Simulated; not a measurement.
LuH₂: levels along high-symmetry lines

```yaml
crystal:
  lattice:
    - [0.00000, 2.51650, 2.51650]
    - [2.51650, 0.00000, 2.51650]
    - [2.51650, 2.51650, 0.00000]
  atoms:
    - { symbol: Lu, position: [0.00000, 0.00000, 0.00000] }
    - { symbol: H, position: [0.25000, 0.25000, 0.25000] }
    - { symbol: H, position: [0.75000, 0.75000, 0.75000] }
```

Atoms are numbered in the order listed.

The conventional cell has a = 5.033 Å, b = 5.033 Å, c = 5.033 Å, α = 90.00°, β = 90.00°, γ = 90.00°. Around Lu (atom 1) lie 8 H at 2.18 Å. H (atom 2) is surrounded by 4 Lu at 2.18 Å.

The cell is COD entry 9009021, as deposited and not checked against the literature; nothing was relaxed.

Spin–orbit coupling is left out, though it moves levels of the heavy atoms by tenths of an eV or more.

Theory: DFT, PBE, all-electron LAPW, scalar-relativistic.

The runs use a Γ-centred 8×8×8 k mesh, Fermi–Dirac smearing of 0.02 eV, basis error target 1 meV/atom, no spin polarisation.

Points in fractions of the reciprocal vectors of this cell: Γ (0, 0, 0), X (0.5, 0, 0.5), U (0.625, 0.25, 0.625), K (0.375, 0.375, 0.75), L (0.5, 0.5, 0.5), W (0.5, 0.25, 0.75). The path runs Γ–X–U–K–Γ–L–W–X. Energies are in eV from the Fermi level; (×n) counts levels within 4 meV of each other, which need not be degenerate by symmetry.

Q: Is there a gap?

A: none: with an odd electron count and no spin polarisation the bands can't all be full, a metal in this set-up (in compounds, spin order or a distortion in a larger cell can open a gap).

Q: List the levels between -8 and 3 eV at the symmetry points.

A: 
Γ: -5.34, -5.03 (×3), -4.96 (×3), -0.69, 1.35 (×3)
X: -5.43, -5.29, -5.03, -5.02 (×2), -4.99, -4.98 (×2), -4.11, -2.37
U: -5.46, -5.30, -5.04, -5.02, -5.01, -4.99, -4.98, -4.89, -4.34, -1.46
K: -5.46, -5.30, -5.04, -5.02, -5.01, -4.99, -4.98, -4.89, -4.34, -1.46
L: -6.73, -5.32, -5.03 (×2), -5.01, -4.97 (×2), -4.96, -4.03, 1.42 (×2)
W: -5.31 (×2), -5.03, -5.02 (×2), -4.99 (×2), -4.61 (×2), -1.14, 1.67

The run behind this (3 atoms in its input) took 5.6 s of wall time on one thread of AMD EPYC 9R45 (Zen 5), with a peak memory of 0.32 GiB. The command was `dft run input.yaml --threads 1 --pin off --max-ram 4096MiB --backend cpu --events-out ev --progress --plain --runs-dir out`. The host was shared, and the program was a development build.
